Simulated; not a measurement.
**MnCoGe: the effect of fixed moment**

MnCoGe:

```
CELL_PARAMETERS angstrom
4.09114 0.00000 0.00000
-2.04557 3.54303 0.00000
0.00000 0.00000 5.14388
ATOMIC_POSITIONS crystal
Ge 0.33333 0.66667 0.25000
Ge 0.66667 0.33333 0.75000
Co 0.66667 0.33333 0.25000
Co 0.33333 0.66667 0.75000
Mn 0.00000 0.00000 0.50000
Mn 0.00000 0.00000 0.00000
```

The cell is a database's computed one.

Alike in all runs:

| Item | Value |
| --- | --- |
| Program | unnamed code |
| Task | single point |
| Functional | PBEsol |
| Potentials or basis | built-in PAW |
| Cutoff | 420 eV (not typed: the program's choice for these potentials) |
| k mesh | 6 × 6 × 5 |
| Occupations | fermi-dirac, width 0.05 eV |

```csv
fixed moment,spin,starting moments,energy over the lowest run (meV/atom),pressure (GPa)
0,"collinear spin, program default start",-,216.9,-17.7
3,"collinear spin, ferromagnetic start","[0.0, 0.0, 0.5, 0.5, 1.0, 1.0] μB",63.9,-12.5
6,"collinear spin, ferromagnetic start","[0.0, 0.0, 1.0, 1.0, 2.0, 2.0] μB",0.0,-9.9
9,"collinear spin, ferromagnetic start","[0.0, 0.0, 1.5, 1.5, 3.0, 3.0] μB",?,?
12,"collinear spin, ferromagnetic start","[0.0, 0.0, 2.0, 2.0, 4.0, 4.0] μB",465.5,15.0
15,"collinear spin, ferromagnetic start","[0.0, 0.0, 2.5, 2.5, 5.0, 5.0] μB",1241.0,34.4
18,"collinear spin, ferromagnetic start","[0.0, 0.0, 3.0, 3.0, 6.0, 6.0] μB",2504.4,58.9
24,"collinear spin, ferromagnetic start","[0.0, 0.0, 4.0, 4.0, 8.0, 8.0] μB",6375.7,115.4
```

Task: What does the run with fixed moment 9 give?

Result: Energy over the lowest run 81.3 meV/atom; pressure -0.7 GPa.

Worked out: A parabola through the other rows of the energy over the lowest run, of slope 123 meV/atom per unit of fixed moment there, gives -67.5 meV/atom, against the run's 81.3. A parabola through the other rows of the pressure, of slope 4.12 GPa per unit of fixed moment there, gives 1.5 GPa, against the run's -0.7.

Caveats: the total moment is fixed, so each spin has its own Fermi level; the PAW data sets come from PBE, with cores solved anew for the run's functional, which leaves a small shift of forces and pressure; the thresholds are loose for stress; the pressure on the cell as given is tens of GPa (some runs); the starting moments weren't kept (some runs).

Time and hardware: 8 timed runs behind this (PBEsol single point; inputs of 6 atoms) took 4.6 to 13 s of wall time each (median 11 s), on 2 threads of Arm Neoverse V1. Launch command: `dft run input.yaml --threads 2 --pin off --max-ram 5632MiB --backend cpu --events-out ev --progress --plain --runs-dir out`. The hosts were shared, and the program was a development build.
